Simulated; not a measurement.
input.yaml

```yaml
crystal:
  lattice:
    - [2.9929846055, 0.0, 0.0]
    - [-1.4964923028, 2.5920007015, 0.0]
    - [0.0, 0.0, 23.4649316641]
  atoms:
    - { symbol: Ti, position: [0.0, 0.0, 0.1541867826] }
    - { symbol: Ti, position: [0.0, 0.0, 0.6541867826] }
    - { symbol: Ti, position: [0.0, 0.0, 0.3458132174] }
    - { symbol: Ti, position: [0.0, 0.0, 0.8458132174] }
    - { symbol: Ti, position: [0.3333333333, 0.6666666667, 0.0538296581] }
    - { symbol: Ti, position: [0.6666666667, 0.3333333333, 0.5538296581] }
    - { symbol: Ti, position: [0.3333333333, 0.6666666667, 0.4461703419] }
    - { symbol: Ti, position: [0.6666666667, 0.3333333333, 0.9461703419] }
    - { symbol: Al, position: [0.3333333333, 0.6666666667, 0.25] }
    - { symbol: Al, position: [0.6666666667, 0.3333333333, 0.75] }
    - { symbol: "N", position: [0.0, 0.0, 0.0] }
    - { symbol: "N", position: [0.0, 0.0, 0.5] }
    - { symbol: "N", position: [0.6666666667, 0.3333333333, 0.1055294494] }
    - { symbol: "N", position: [0.3333333333, 0.6666666667, 0.6055294494] }
    - { symbol: "N", position: [0.6666666667, 0.3333333333, 0.3944705506] }
    - { symbol: "N", position: [0.3333333333, 0.6666666667, 0.8944705506] }
basis:
  ecutwfc: 420
kpoints:
  mp_grid: { grid: [12, 12, 2] }
  band_path:
    path:
      - [[0.0, 0.0, 0.0], [0.5, 0.0, 0.0], [0.33333333, 0.33333333, 0.0], [0.0, 0.0, 0.0], [0.0, 0.0, 0.5], [0.5, 0.0, 0.5], [0.33333333, 0.33333333, 0.5], [0.0, 0.0, 0.5]]
      - [[0.5, 0.0, 0.5], [0.5, 0.0, 0.0]]
      - [[0.33333333, 0.33333333, 0.5], [0.33333333, 0.33333333, 0.0]]
    npoints: 10
hamiltonian:
  xc: pbesol
scf:
  occupations: { method: gaussian, width: 0.1 }
  n_extra_bands: 40
output:
  forces: true
  stress: true
  eigenvalues: true
  populations: true
  dos: { projected: true, de: 0.02, nscf_kmesh: { grid: [18, 18, 3] } }
  bader: false
```

Command:
```bash
dft run input.yaml --threads 4 --pin off --max-ram 10240MiB --backend cpu --events-out ev --progress --plain --runs-dir out
```

Method: DFT PBEsol, scalar-relativistic, plane waves, PAW.

Abridged output:

```
scf.n_extra_bands = 40 over 66 filled bands (N_el = 132.0): the run solves 106 bands
Pseudopotentials: kind: paw
Pseudopotential: Ti, paw, valence charge 12, recommended cutoff 420 eV (normal)
Pseudopotential: Al, paw, valence charge 3, recommended cutoff 420 eV (normal)
Pseudopotential: N, paw, valence charge 5, recommended cutoff 420 eV (normal)
Functional definition: PBEsol
Crystal: 16 atoms, lattice volume = 182.037 Å³
Basis set: ecut = 420 eV, 3463 PW (Γ), exchange–correlation on 48×48×320 points (8 copies of the dense FFT grid, shifted against one another)
Bands: 106, of which v1, the nominal top of the filled ones, is band 66 counted from 1 (65 counted from 0)
Symmetry: 24 space group operations
Space group: P63/mmc (ITA 194), of the structure as read, at distance tolerance 5.7e-5 Å
k-points: 38 of 288
Initial density: superposition of atomic densities (neutral atoms: chi_scale 0, normalization atom), corrected by the library's trained network
Initial wavefunctions: pseudopotential atomic-orbital guess
Functional: x = pbesol(κ = 0.804, μ = 0.12345679), c = pbesol(β = 0.046)
SCF iter   1: F=—  HF=-23137.203141 eV  |F-HF|=—  |Δ(HF+E_count)|=         —  Δρ=1.07e-2  dr2=2.34e-1  ethr=1.77e-3  ⟨swp⟩=5.0  Hψ=15700  notcnv=0  defer=202
SCF iter   2: F=—  HF=-23137.161946 eV  |F-HF|=—  |Δ(HF+E_count)|=   4.12e-2  Δρ=4.95e-3  dr2=8.31e-2  ethr=1.77e-4  ⟨swp⟩=1.9  Hψ=4787  notcnv=0  defer=990
SCF iter   3: F=—  HF=-23137.151052 eV  |F-HF|=—  |Δ(HF+E_count)|=   1.09e-2  Δρ=8.43e-4  dr2=1.24e-2  ethr=6.30e-5  ⟨swp⟩=2.0  Hψ=3703  notcnv=0  defer=990
SCF iter   4: F=—  HF=-23137.150379 eV  |F-HF|=—  |Δ(HF+E_count)|=   6.73e-4  Δρ=1.62e-4  dr2=8.88e-4  ethr=9.43e-6  ⟨swp⟩=1.9  Hψ=2875  notcnv=0  defer=990
SCF iter   5: F=—  HF=-23137.150320 eV  |F-HF|=—  |Δ(HF+E_count)|=   5.84e-5  Δρ=8.01e-5  dr2=3.82e-5  ethr=6.73e-7  ⟨swp⟩=2.0  Hψ=3015  notcnv=0  defer=990
SCF iter   6: F=—  HF=-23137.150319 eV  |F-HF|=—  |Δ(HF+E_count)|=   1.54e-6  Δρ=1.64e-5  dr2=1.47e-6  ethr=2.89e-8  ⟨swp⟩=1.8  Hψ=3692  notcnv=0  defer=1072
SCF iter   7: F=-23137.150318 eV  HF=-23137.150318 eV  |F-HF|=2.14e-8  |Δ(HF+E_count)|=   1.54e-7  Δρ=3.72e-6  dr2=2.81e-8  ethr=7.58e-11  ⟨swp⟩=9.1  Hψ=18457  notcnv=0
SCF 1 converged in 7 iterations: F = -23137.150318 eV  dr2 = 2.81e-8
SCF converged after 7 iterations
Free energy (F): -23137.150318 eV
Harris-Foulkes:  -23137.150318 eV  (|F-HF|=2.14e-8)
Internal energy: -23137.140639 eV  (E = F + TS)
E sigma→0 (E₀):  -23137.145479 eV
Entropy (-TS):   -0.009680 eV (-0.605 meV/atom)
Fermi energy:    14.464739 eV
--- Per-component energies (eV) ---
  E_band       = -1029.488046
  E_kinetic    = 3023.975757
  E_local      = -13163.489151  (includes V_loc(G=0)·N_el)
  E_nonlocal   = 354.889125
  E_hartree    = 5869.339378
  E_xc         = -1223.290680
  E_vxc        = -1505.109155  (∫ρ·V_xc dr)
  E_paw        = -9819.345166  (= ΣΔE_a)
  E_vpaw       = -1478.438332  (= ΣTr[D̂ρ^β])
  E_aug_tail   = 0.001330  (compensation charges beyond the density's cutoff)
  E_ewald      = -8180.543177
  E_core_change = 1.321945  (= ΣΔE_core)
  E_smearing   = -0.009680  (= −TS)
--- Forces (eV/Å), atoms counted from 1 ---
  atom   1  Ti     0.00000000     0.00000000    -0.31591496
  atom   2  Ti     0.00000000     0.00000000    -0.31591496
  atom   3  Ti     0.00000000     0.00000000     0.31591496
  atom   4  Ti     0.00000000     0.00000000     0.31591496
  atom   5  Ti     0.00000000     0.00000000     0.02349946
  atom   6  Ti     0.00000000     0.00000000     0.02349946
  atom   7  Ti     0.00000000     0.00000000    -0.02349946
  atom   8  Ti     0.00000000     0.00000000    -0.02349946
  atom   9  Al     0.00000000     0.00000000     0.00000000
  atom  10  Al     0.00000000     0.00000000     0.00000000
  atom  11  N      0.00000000     0.00000000     0.00000000
  atom  12  N      0.00000000     0.00000000     0.00000000
  atom  13  N      0.00000000     0.00000000     0.02514661
  atom  14  N      0.00000000     0.00000000     0.02514661
  atom  15  N      0.00000000     0.00000000    -0.02514661
  atom  16  N      0.00000000     0.00000000    -0.02514661
--- Stress (GPa, compression-positive) ---
       -6.614748       0.000000       0.000000
        0.000000      -6.614748       0.000000
        0.000000       0.000000      -6.520225
  P = ⅓ Tr σ = -6.5832 GPa (-65.832 kbar)
--- Band table (eV; the first three rows and the last of 38) ---
  k-point 0: bands = ["-43.0369", "-43.0369", "-42.9978", "-42.9978", "-42.2879", "-42.2878", "-42.2878", "-42.2877", "-19.6637", "-19.6636", "-19.4026", "-19.4023", "-19.1959", "-19.1959", "-19.1959", "-19.1959", "-19.1747", "-19.1747", "-19.1747", "-19.1747", "-18.7155", "-18.7126", "-18.6929", "-18.6901", "-18.4520", "-18.4520", "-18.4520", "-18.4520", "-18.4520", "-18.4520", "-18.4519", "-18.4519", "-2.2187", "-2.2166", "-1.5022", "-1.4969", "-0.5042", "-0.5001", "6.0123", "6.1318", "6.8309", "7.1836", "8.0855", "8.5323", "9.3214", "9.3214", "9.3216", "9.3216", "9.9513", "9.9513", "9.9520", "9.9520", "10.2327", "10.7707", "11.5234", "11.5234", "11.5243", "11.5243", "11.8470", "12.3399",  ...
  k-point 1: bands = ["-43.0369", "-43.0369", "-42.9978", "-42.9978", "-42.2878", "-42.2878", "-42.2877", "-42.2877", "-19.6636", "-19.6636", "-19.4024", "-19.4024", "-19.1959", "-19.1959", "-19.1959", "-19.1959", "-19.1747", "-19.1747", "-19.1747", "-19.1747", "-18.7141", "-18.7141", "-18.6914", "-18.6914", "-18.4520", "-18.4520", "-18.4520", "-18.4520", "-18.4519", "-18.4519", "-18.4519", "-18.4519", "-2.2177", "-2.2177", "-1.4996", "-1.4996", "-0.5021", "-0.5021", "6.0649", "6.0649", "6.9956", "6.9956", "8.3167", "8.3167", "9.3215", "9.3215", "9.3215", "9.3215", "9.9516", "9.9516", "9.9516", "9.9516", "10.4846", "10.4846", "11.5239", "11.5239", "11.5239", "11.5239", "12.1148", "12.1148",  ...
  k-point 2: bands = ["-43.0317", "-43.0317", "-42.9938", "-42.9938", "-42.2836", "-42.2835", "-42.2835", "-42.2834", "-19.6507", "-19.6506", "-19.4024", "-19.4022", "-19.2271", "-19.2271", "-19.2103", "-19.2103", "-19.2056", "-19.2056", "-19.1799", "-19.1799", "-18.7089", "-18.7062", "-18.6897", "-18.6870", "-18.4834", "-18.4833", "-18.4831", "-18.4830", "-18.4589", "-18.4588", "-18.4588", "-18.4588", "-2.1134", "-2.1115", "-1.4443", "-1.4396", "-0.5139", "-0.5105", "6.1613", "6.2595", "6.9745", "7.2849", "8.1123", "8.5379", "9.3133", "9.3254", "9.3601", "9.3604", "9.4916", "9.6779", "9.9513", "9.9519", "10.5574", "10.8349", "11.0053", "11.1187", "11.3947", "11.3955", "11.9958", "12.2575",  ...
  k-point 37: bands = ["-42.9394", "-42.9394", "-42.9394", "-42.9394", "-42.2156", "-42.2156", "-42.2155", "-42.2155", "-19.5878", "-19.5878", "-19.5653", "-19.5653", "-19.5653", "-19.5653", "-19.4871", "-19.4871", "-19.3462", "-19.3462", "-19.3462", "-19.3462", "-18.7949", "-18.7949", "-18.7948", "-18.7948", "-18.7302", "-18.7302", "-18.7299", "-18.7299", "-18.6390", "-18.6390", "-18.6365", "-18.6365", "-0.6145", "-0.6145", "-0.6145", "-0.6145", "-0.3548", "-0.3548", "8.0137", "8.0137", "8.0160", "8.0160", "8.4201", "8.4201", "8.4456", "8.4456", "9.0333", "9.0333", "9.0364", "9.0364", "9.5009", "9.5009", "9.5160", "9.5160", "9.5294", "9.5294", "11.8878", "11.8878", "12.3337", "12.3337", "12 ...
--- Löwdin populations: 16 sites ---
  site symbol q [e]
     0     Ti     11.3527
     1     Ti     11.3527
     2     Ti     11.3527
     3     Ti     11.3527
     4     Ti     11.1876
     5     Ti     11.1876
     6     Ti     11.1876
     7     Ti     11.1876
     8     Al      3.4080
     9     Al      3.4080
    10      N      5.7749
    11      N      5.7749
    12      N      5.6982
    13      N      5.6982
    14      N      5.6982
    15      N      5.6982
  spilling = 0.005150 (of n_electrons = 132.000000)
```

Self-consistency was reached.

It took 44 s on 4 threads of Intel(R) Xeon(R) Processor @ 2.70GHz, with other jobs on the host, peak memory 1.5 GiB.